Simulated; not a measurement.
**CdHgTe₂: how the energy converges with the cutoff**

CdHgTe₂, R3m, a = 4.647 Å, c = 22.750 Å. The structure is a Materials Project entry; whether it is the stable form wasn't checked. The program: PBE, PAW, cutoff varied, Γ-centred 12×12×12 mesh on 4 atoms, Gaussian smearing 0.10 eV; no spin polarisation. Single points at one geometry, the cutoff alone changed; ΔE is the energy at zero smearing over the run at 850 eV (runs within 0.3 meV/atom of it are left out). The runs up to 380 eV lie under the cutoff recommended for these PAW datasets.

```
cutoff (eV)  ΔE (meV/atom)
        150              ?
        200        9589.79
        250        1188.69
        300          93.05
        350           5.12
        380           2.57
        420           1.70
        460           0.73
```

Assume ΔE falls exponentially with the cutoff, fit y = ln ΔE against x, the cutoff in eV, to the other rows, and predict the missing value.

y = 9.168, 7.081, 4.533, 1.633, 0.944, 0.531, -0.315. Means x = 337.1, y = 3.3679; Σ(Δx)² = 51743, ΣΔxΔy = -1976; the slope is their ratio. y = 16.24 − 0.03819 x, a factor of ten per 60 eV. At 150 eV this gives ΔE = 36735.54 meV/atom. The run gave 60681.39, a ratio of 0.61. Between neighbouring rows the decay runs from a factor of ten per 40 eV to one per 223 eV, so one exponential is only a rough guide.

Cost: 12 of the runs behind this (PBE single point; inputs of 4 atoms) needed 29 s to 6.4 min of wall time each (median 83 s), on one thread of AMD EPYC 7R43 (Zen 3) or Intel Xeon Platinum 8488C (Sapphire Rapids). Launch command: `dft run input.yaml --threads 1 --pin off --max-ram 2560MiB --backend cpu --events-out ev --progress --plain --runs-dir out`. The hosts were shared, and the program was a development build.
